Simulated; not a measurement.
Collinear states of CuNi3

All numbers below come from an electronic-structure code, DFT PBE, scalar-relativistic, plane waves, PAW.

```
CELL_PARAMETERS angstrom
-1.75621 1.75621 3.46918
1.75621 -1.75621 3.46918
1.75621 1.75621 -3.46918
ATOMIC_POSITIONS crystal
Cu 0.00000 0.00000 0.00000
Ni 0.75000 0.25000 0.50000
Ni 0.25000 0.75000 0.50000
Ni 0.50000 0.50000 0.00000
```

```json
{"plane-wave cutoff": "420 eV", "Γ-centred k-mesh": "16×16×16", "occupation rule": "Gaussian smearing, 0.1 eV", "list of starting moments (μB, in atom order)": "0 2 2 2", "check for lower electronic states after the SCF": "off"}
```

All runs keep this geometry, which isn't relaxed for the lowest state (largest force there 0.000 eV/Å, pressure 7.7 GPa) and needn't be a stable compound; relaxing each order can shift differences of a few meV. Signs run over the atoms with starting moments. The large starts are 0 3.5 3.5 3.5 μB. The small starts are 0 0.5 0.5 0.5 μB. Site moments are spin moments in atom-centred spheres that scale with the neighbour distance. The states are those that the runs reached from these starts; a lower one can exist.

Question: Starts tried: no spin; ferromagnetic; large parallel starting moments; ferrimagnetic in the cell, signs ++-; ferrimagnetic in the cell, signs +-+; small parallel starting moments. Which state comes out lowest, and what are the moments?

Answer: The lowest state is ferromagnetic, reached from every spin-polarised start, with site moments (μB) Ni +0.53 (×2), Ni +0.57.

| start | ends | energy above lowest (meV/atom) | site moments (μB) | gap on mesh (eV) | P (GPa) |
| --- | --- | --- | --- | --- | --- |
| no spin | non-magnetic | 25.0 | none over 0.05 | metal | 7.0 |
| ferromagnetic | ferromagnetic | 0.00 | Ni +0.53 (×2), Ni +0.57 | metal | 7.7 |
| large parallel starting moments | ferromagnetic | 0.00 | Ni +0.53 (×2), Ni +0.57 | metal | 7.7 |
| ferrimagnetic in the cell, signs ++- | ferromagnetic | 0.00 | Ni +0.53 (×2), Ni +0.57 | metal | 7.7 |
| ferrimagnetic in the cell, signs +-+ | ferromagnetic | 0.00 | Ni +0.53 (×2), Ni +0.57 | metal | 7.7 |
| small parallel starting moments | ferromagnetic | 0.00 | Ni +0.53 (×2), Ni +0.57 | metal | 7.7 |

Timing: 6 timed runs behind this (PBE single point; inputs of 4 atoms) took 26 s to 5.9 min of wall time each (median 2.2 min), on one thread of Arm Neoverse V2. Launch command: `dft run input.yaml --threads 1 --pin off --max-ram 2560MiB --backend cpu --events-out ev --progress --plain --runs-dir out`. The hosts were shared with other jobs. The program was a development build.
